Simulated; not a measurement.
**SCF settings and convergence: Ni**

Ni is taken as an experimental structure (space group Fm-3m), 1 atom in the cell. The computed pressure is over 10 GPa in size, so the cell is far from the computed equilibrium volume. Source: COD entry 2100637, which need not be the ambient phase.

```
CELL_PARAMETERS angstrom
0.00000 1.77255 1.77255
1.77255 0.00000 1.77255
1.77255 1.77255 0.00000
ATOMIC_POSITIONS crystal
Ni 0.00000 0.00000 0.00000
```

Site labels below count the atoms in this order, from 1.

Computed with DFT, LDA, PAW, plane waves, scalar-relativistic (development build ahead of 0.2.0).

* Plane-wave cutoff: 420 eV
* k-point mesh: 15×15×15 (Γ-centred)
* Occupations: Fermi–Dirac smearing, 0.1 eV
* Spin: off

The starting density is a sum of atomic densities corrected by a trained network, so it is already close to self-consistency.

Spin is off, though the compound may be magnetic.

The run was started with:
```sh
dft run input.yaml --threads 2 --pin off --max-ram 5120MiB --backend cpu --events-out ev --progress --plain --runs-dir out
```

Machine: 2 threads of Intel(R) Xeon(R) Processor @ 2.50GHz (Skylake/Cascade Lake) (shared host).

Each row changes the named settings. The search for lower states is off throughout, and rows that name a mixer don't switch to direct minimisation unless they say so. “A, then B” is a new run with the settings A changed by B. Counts include iterations that the program adds to test a close or to solve more bands, and some failed runs stop two short of their limit.

| settings | iteration limit | outcome | wall time (s) | result against the default run |
| --- | --- | --- | --- | --- |
| default SCF settings | default | converged in 6 iterations | 5.2 | reference |
| linear mixing, β 0.5, no preconditioner | 70 | not converged after 70 iterations | 29 | cycles |
| linear mixing, β 0.5, no preconditioner, then a switch to direct minimisation allowed after 20 iterations, with a limit of 70 | 70 | converged in 26 iterations | 20 | the same free energy |
| linear mixing, β 0.5, no preconditioner, then mixing history raised to 8 | 70 | converged in 6 iterations | 3.5 | the same free energy |
| linear mixing, β 0.5, no preconditioner, then β lowered to 0.125 | 70 | converged in 34 iterations | 7.3 | the same free energy |
| linear mixing, β 0.5, no preconditioner, then Kerker preconditioner added | 70 | converged in 16 iterations | 4.5 | the same free energy |
| linear mixing, β 0.2, Kerker | 70 | converged in 31 iterations | 5.4 | the same free energy |
| Broyden, β 1.0, history 4, no preconditioner | 70 | converged in 6 iterations | 2.9 | the same free energy |
| direct minimisation | 150 | converged in 5 iterations | 5.6 | the same free energy |
| Anderson, β 1.0, history 12, no preconditioner | 70 | converged in 6 iterations | 2.9 | the same free energy |
| k-point mesh 8x8x8 | 70 | converged in 6 iterations | 1.7 | free energy shifted by +19.3 meV/atom, pressure -20.6 GPa against -21.2 |
| Anderson, β 1.0, history 4, no preconditioner | 70 | converged in 6 iterations | 3.9 | the same free energy |
| Broyden, β 0.7, preconditioner local Kerker | 70 | converged in 8 iterations | 3.5 | the same free energy |
| cutoff 180 eV | 70 | converged in 6 iterations | 2.6 | free energy shifted by +30253 meV/atom, so these numbers say nothing of the material, pressure -110.6 GPa against -21.2 |
| linear mixing, β 1.0, Kerker | 70 | not converged after 70 iterations | 30 | cycles |
| linear mixing, β 1.0, Kerker, then β lowered to 0.25 | 70 | converged in 25 iterations | 5.2 | the same free energy |
| linear mixing, β 1.0, Kerker, then preconditioner removed | 70 | not converged after 70 iterations | 39 | cycles |
| linear mixing, β 1.0, Kerker, then mixing history raised to 8 | 70 | converged in 8 iterations | 3.4 | the same free energy |
| linear mixing, β 1.0, Kerker, then a switch to direct minimisation allowed after 20 iterations, with a limit of 70 | 70 | converged in 27 iterations | 23 | the same free energy |

With the default settings (MSR1 mixing, preconditioner none) the run converges, with no gap on the k-mesh. At the default threshold and band count the same state takes 5 iterations at best (“direct minimisation”) and 34 at worst (“linear mixing, β 0.5, no preconditioner, then β lowered to 0.125”). 3 of 19 runs gave no result.
